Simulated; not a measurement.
**MoSe2**

```
Mo Se
1.0
     1.64600    0.95032    6.46400
    -1.64600    0.95032    6.46400
     0.00000   -1.90064    6.46400
Mo Se
1 2
Direct
  0.66670 0.66670 0.66670
  0.25037 0.25037 0.25037
  0.41670 0.41670 0.41670
```

Atoms are numbered in the order listed.

The cell comes from COD entry 1528933, which wasn't checked; take it as a given geometry.

Methods: DFT, PBE, all-electron LAPW, scalar-relativistic; DFT, PBE, PAW with the program's default frozen-core files, scalar-relativistic.

For LAPW: a Γ-centred 13×13×13 k mesh, Fermi–Dirac smearing of 0.08 eV, basis error target 1 meV/atom, no spin polarisation. PAW takes a cutoff of 420 eV at this cell. The runs share mesh, smearing and spin set-up. Values come from LAPW unless marked.

```json
{
 "Pressure at this cell": "7.69 GPa",
 "Band gap": "0.87 eV, indirect from T (-0.5, -0.5, -0.5) to the line H0 (-0.181, 0.181, -0.5)–L (0, 0, -0.5)",
 "Stress xx, yy, zz (compression positive)": "5.98, 5.98, 11.11 GPa",
 "Largest force": "1.122 eV/Å on Se2",
 "Smallest direct gap on the path": "1.44 eV",
 "Löwdin charges (with 0.17 e of the cell spilling out of the atomic basis, so their sizes and signs hang on that basis)": "Mo1 0.19, Se2 -0.01, Se3 -0.01 e",
 "Bader charges (from the PAW run)": "Mo1 +0.98, Se2 -0.49, Se3 -0.49 e",
 "Volume per atom": "20.22 Å³"
}
```

Run times: of two timed runs behind this (inputs of 3 atoms), the shorter took 46 s of wall time and the longer 3 min, on one thread of Intel Xeon 6975P-C (Granite Rapids). Launch command: `dft run input.yaml --threads 1 --pin off --max-ram 4096MiB --backend cpu --events-out ev --progress --plain --runs-dir out`. The hosts were shared, and the program was a development build.
